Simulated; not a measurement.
## Sc$_{3}$RuC$_{4}$, a database entry at a rescaled volume

```
CELL_PARAMETERS angstrom
0.00000 4.53358 0.00000
6.47538 -2.26679 0.00000
1.73231 0.00000 -6.46962
ATOMIC_POSITIONS crystal
Sc 0.50000 0.00000 0.00000
Sc 0.50000 0.00000 0.50000
Sc 0.18917 0.37834 0.90950
Sc 0.81083 0.62166 0.09050
Sc 0.19093 0.38186 0.40830
Sc 0.80907 0.61814 0.59170
Ru 0.99973 0.99946 0.73824
Ru 0.00027 0.00054 0.26176
C 0.78870 0.25740 0.68500
C 0.53130 0.74260 0.31500
C 0.21130 0.74260 0.31500
C 0.46870 0.25740 0.68500
C 0.52890 0.74040 0.81500
C 0.78850 0.25960 0.18500
C 0.47110 0.25960 0.18500
C 0.21150 0.74040 0.81500
```

The numbers come from plane-wave PAW DFT: PBE, no spin polarisation, 420 eV, 5×5×4 Γ-centred k points, fermi-dirac occupations (width 0.1 eV). Nothing was relaxed.

Task: What do density and ELF say about some of the short contacts?

Result: C–C at 1.44 Å: least valence density 1.83 e/Å³ and ELF 0.88 there. Ru–C at 2.23 Å: least valence density 0.57 e/Å³ and ELF 0.32 there. Sc–C at 2.37 Å: least valence density 0.33 e/Å³ and ELF 0.17 there. Both are smooth PAW fields, read partly inside the augmentation spheres.

Task: What is the formation energy?

Result: -0.47 eV an atom against the elements' usual phases (free molecules for gases, crystals otherwise, with no correction for O₂ or N₂), so it is bound against them; other compounds may still compete. Relaxing would lower it.

Task: Which atom feels the largest force, and which way?

Result: The largest is on C9 (and as large on other atoms): 0.42 eV/Å, components (-0.11, -0.40, -0.04). It makes 16° with the line to a nearest neighbour, C12 at 1.45 Å, pointing towards it.

Task: What does the stress say?

Result: The pressure is -4.7 GPa (compression positive), so with the atoms held at these fractions the cell would first shrink. The principal stresses -6.6, -4.9, -2.5 GPa differ, so its shape would change too.

Task: Metal or insulator?

Result: It is a metal, with about 4.9 states/eV a cell as the mean within 0.25 eV of the Fermi level, mostly Sc d (34 %), C p (33 %) and Ru d (28 %).

Origin: a database entry at a rescaled volume.

Timing: the run behind this (16 atoms in its input) took 25 s of wall time on one thread (processor not recorded). The program was a development build.
